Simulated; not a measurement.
Runs of the program on BaF2 (Frankdicksonite). It takes space group Fm-3m (No. 225, cubic). The conventional cell has a = 6.200 Å, b = 6.200 Å, c = 6.200 Å, α = 90.00°, β = 90.00°, γ = 90.00°. Ba (site symmetry m-3m) has 8 F at 2.68 Å as nearest neighbours. F (site symmetry -43m) has 4 Ba at 2.68 Å as nearest neighbours.

```csv
task,level,spin,cell,k mesh,cutoff (eV),smearing,points for each segment of the path,mesh quality,gap on the mesh (eV),pressure (GPa),relaxed volume (Å³/atom)
band structure,HSE06,off,as given,4 × 4 × 4,420,fermi-dirac 0.05 eV,4,coarse,8.75,0.2,-
band structure,r2SCAN,"SOC, no magnetisation",as given,6 × 6 × 6,500,fermi-dirac 0.05 eV,14,not flagged,7.41,(a),-
band structure,HSE03,off,as given,4 × 4 × 4,420,fermi-dirac 0.05 eV,4,coarse,8.49,0.2,-
phonons,PBE,off,as given,6 × 6 × 6,420,fixed,-,not flagged,(b),-,-
band structure,revPBE,off,as given,8 × 8 × 8,420,fermi-dirac 0.05 eV,14,not flagged,7.12,(c),-
relaxation of cell and atoms,revPBE,off,relaxed,8 × 8 × 8,420,fermi-dirac 0.05 eV,-,not flagged,6.84,0.0,21.14
single point,PBE,off,as given,8 × 8 × 8,420,gaussian 0.012 eV,-,not flagged,6.83,1.3,-
relaxation of cell and atoms,BLYP,off,relaxed,8 × 8 × 8,420,fermi-dirac 0.05 eV,-,not flagged,(d),0.0,21.00
```

Alike in all rows: potentials or basis built-in PAW.

Question: Estimate the missing entries.

Answer: (a) -0.2; (b) 6.85; (c) 3.4; (d) 6.64.

Caveats: some runs use coarse meshes; spin-orbit coupling is left out, which moves the levels of the heavy elements (some runs); the PAW data sets come from PBE, with cores solved anew for the run's functional, which leaves a small shift of forces and pressure (some runs); the thresholds are loose for stress (some runs); the plane-wave basis is chosen anew once the cell has moved, so the energies of steps on either side of that aren't comparable (some runs).

A k mesh can miss the band edges, and rows without SOC leave out spin-orbit coupling on Ba.

Cost: 8 timed runs behind this needed 0.82 to 89 s of wall time each (median 9.3 s), on 2 threads of Arm Neoverse V1 or Arm Neoverse V2. Among them: PBE single point (3 atoms), 0.82 s; revPBE band structure (3 atoms), 3.1 s; BLYP cell relaxation (3 atoms), 6.9 s; PBE phonon run, 12 s; HSE03 band structure (3 atoms), 86 s; HSE06 band structure (3 atoms), 89 s. Launch command: `dft run input.yaml --threads 2 --pin off --max-ram 5632MiB --backend cpu --events-out ev --progress --plain --runs-dir out`. Each time covers all that its run computed. The hosts were shared with other jobs. The program was a development build.
